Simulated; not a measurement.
# How far is PAW off for B$_{2}$W?

```
CELL_PARAMETERS angstrom
3.02000 0.00000 0.00000
-1.51000 2.61540 0.00000
0.00000 0.00000 3.05000
ATOMIC_POSITIONS crystal
B 0.33333 0.66667 0.50000
B 0.66667 0.33333 0.50000
W 0.00000 0.00000 0.00000
```

Atoms are numbered in the order listed.

Conventional cell: a = 3.020 Å, b = 3.020 Å, c = 3.050 Å, α = 90.00°, β = 90.00°, γ = 120.00°. Around B (atom 1) lie 3 B at 1.74 Å. W (atom 3) has 12 B at 2.32 Å as nearest neighbours.

The geometry is COD entry 1510851, unchecked; take it as a test cell.

Spin–orbit coupling is left out, though it moves levels of the heavy atoms by tenths of an eV or more.

All numbers are computed: DFT, PBE, PAW with the program's default frozen-core files, scalar-relativistic; DFT, PBE, all-electron LAPW, scalar-relativistic.

For PAW: a Γ-centred 14×14×12 k mesh, Fermi–Dirac smearing of 0.05 eV, cutoff 420 eV, no spin polarisation. LAPW targets a basis error of 0.5 meV/atom. The runs share mesh, smearing and spin set-up. Plane-wave (PAW) pressures include the program's estimate of the Pulay term.

Stress and pressure are positive in compression.

Levels count from the Fermi level.

```tsv
quantity	PAW	LAPW
pressure (GPa)	37.58	37.51
stress xx (GPa)	31.69	31.63
stress zz (GPa)	49.36	49.25
highest filled level at M (eV)	-0.640	-0.642
lowest empty level at M (eV)	1.434	1.431
highest filled level at L (eV)	-5.113	-5.113
lowest empty level at L (eV)	2.070	2.066
highest filled level at Γ (eV)	-3.762	-3.759
lowest empty level at Γ (eV)	0.384	0.383
```

Run times: of two timed runs behind this (inputs of 3 atoms), the shorter took 26 s of wall time and the longer 37 s, on one thread of Intel Xeon 6975P-C (Granite Rapids). Launch command: `dft run input.yaml --threads 1 --pin off --max-ram 3072MiB --backend cpu --events-out ev --progress --plain --runs-dir out`. The hosts were shared, so the times are rough. The program was a development build.
